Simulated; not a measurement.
## LiCrS2 at several levels of theory

One geometry, relaxed with PBE, and single points on it; plane waves with PAW potentials, scalar-relativistic unless the row names spin-orbit coupling. Collinear spin, ending at 3.0 μB a primitive cell. Meshes are on the primitive cell of 4 atoms. Gaps are the least over mesh and band path; pressure is positive in compression. Smearing is Gaussian, 0.02 eV.

```
Li Cr S
1.0
     3.50319    0.00000    0.00000
    -1.75159    3.03385    0.00000
     0.00000    0.00000    5.97689
Li Cr S
1 1 2
Direct
  0.00000 0.00000 0.50000
  0.00000 0.00000 0.00000
  0.33333 0.66667 0.22183
  0.66667 0.33333 0.77817
```

```json
{"level": "PBE", "cutoff (eV)": "420", "k mesh": "9×9×6", "gap (eV)": "0.75", "pressure (GPa)": "0.0", "largest moment (μB)": "2.69", "rough cost with bands (core-min)": "1.1"}
```

**Question.** What do r2SCAN, LDA give on the same cell?

**Answer.**
| level | cutoff (eV) | k mesh | gap (eV) | pressure (GPa) | largest moment (μB) | rough cost with bands (core-min) |
| --- | --- | --- | --- | --- | --- | --- |
| r2SCAN | 500 | 9×9×6 | 1.61 | 0.1 | 2.77 | 1.9 |
| LDA | 420 | 9×9×6 | 0.36 | -6.5 | 2.67 | 1.1 |

The state reached may not be the lowest one. The cell holds one magnetic atom, so it can only be ferromagnetic; an antiferromagnetic order may lie lower.

Hardware used for the timed runs behind this: one thread of Arm Neoverse V1. The hosts were shared with other jobs. The program was a development build.
